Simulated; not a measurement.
A plane-wave DFT run (scalar-relativistic PAW potentials unless the input names others): input and command.

```yaml
crystal:
  lattice:
    - [2.7833395248, 0.0, 0.0]
    - [-1.3916697624, 2.3622338811, 0.0]
    - [0.0, 0.0, 10.8430490062]
  atoms:
    - { symbol: Ni, position: [0.0, 0.0, 0.0] }
    - { symbol: Ni, position: [0.0, 0.0, 0.5] }
    - { symbol: O, position: [0.6666666667, 0.3333333333, 0.0860929541] }
    - { symbol: O, position: [0.6666666667, 0.3333333333, 0.4139070459] }
    - { symbol: O, position: [0.3333333333, 0.6666666667, 0.9139070459] }
    - { symbol: O, position: [0.3333333333, 0.6666666667, 0.5860929541] }
basis:
  ecutwfc: 420
kpoints:
  mp_grid: { grid: [12, 12, 4] }
hamiltonian:
  xc: pbesol
scf:
  occupations: { method: gaussian, width: 0.05 }
  max_iter: 80
output:
  forces: true
  eigenvalues: true
  stress: true
accuracy: [1, 2]
```

```bash
dft run input.yaml --threads 1 --pin off --max-ram 2560MiB --backend cpu --events-out ev --progress --plain --runs-dir out
```

Problem. What will the program do with this input?

Solution. The program refuses it, because of a value of the wrong type (accuracy: not typed → [1, 2]). Without that key it is accepted.

Abridged log:
```
Error: YAML parse error: error: line 26 column 11: expected string scalar
  --> <input>:26:11
   |
24 |   eigenvalues: true
25 |   stress: true
26 | accuracy: [1, 2]
   |           ^ expected string scalar
```